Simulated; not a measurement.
**A run on Ti5Al2C3 that went wrong**

Someone meant to compute Ti5Al2C3 with PBE, plane waves and PAW and wrote this input.

```yaml
crystal:
  lattice:
    - [1.5365681492, 0.8871380346, 16.2062720596]
    - [-1.5365681492, 0.8871380346, 16.2062720596]
    - [0.0, -1.7742760691, 16.2062720596]
  atoms:
    - { symbol: Ti, position: [0.5, 0.5, 0.5] }
    - { symbol: Ti, position: [0.784806, 0.784806, 0.784806] }
    - { symbol: Ti, position: [0.690151, 0.690151, 0.690151] }
    - { symbol: Ti, position: [0.309849, 0.309849, 0.309849] }
    - { symbol: Ti, position: [0.215194, 0.215194, 0.215194] }
    - { symbol: Al, position: [0.596098, 0.596098, 0.596098], spin: 2.0 }
    - { symbol: Al, position: [0.403902, 0.403902, 0.403902] }
    - { symbol: C, position: [0.860022, 0.860022, 0.860022] }
    - { symbol: C, position: [0.139978, 0.139978, 0.139978] }
    - { symbol: C, position: [0.0, 0.0, 0.0] }
basis:
  ecutwfc: 420
kpoints:
  mp_grid: { grid: [12, 12, 12] }
hamiltonian:
  xc: pbe
scf:
  occupations: { method: gaussian, width: 0.1 }
output:
  forces: true
  stress: true
  eigenvalues: true
  populations: true
magnetization:
  spin_polarized: false
```

Command:

```bash
dft run input.yaml --threads 2 --pin off --max-ram 5120MiB --backend cpu --events-out ev --progress --plain --runs-dir out
```

From the log:

```text
Error: inconsistent input (magnetization.spin_polarized): false but per-atom `spin:`, `per_species`, `initial_magnetization`, `magnetic_field`, or `spin_locking` is set
```

**Question.** Which fault does the input hold?
A. Lattice vectors converted from bohr twice
B. A cutoff meant in rydberg typed as eV
C. An atom left out of the cell, with fixed occupations
D. Too few SCF iterations allowed
E. Starting moments without spin polarisation

**Answer.** E. Moments need two spin channels. The cure is the moments removed, as this run is meant to be without spin (a magnetic crystal would need spin polarisation switched on instead).

The change to the input:

```diff
 crystal:
   atoms:
-    - { symbol: Al, position: [0.596098, 0.596098, 0.596098], spin: 2.0 }
+    - { symbol: Al, position: [0.596098, 0.596098, 0.596098] }
-magnetization:
-  spin_polarized: false
```

With the mended input the run converges and gives a pressure of 0.36 GPa, a largest force of 0.172 eV/Å, no gap.

The mended run took 98 s on 2 threads of Arm Neoverse N1, with other jobs on the host, peak memory 1 GiB.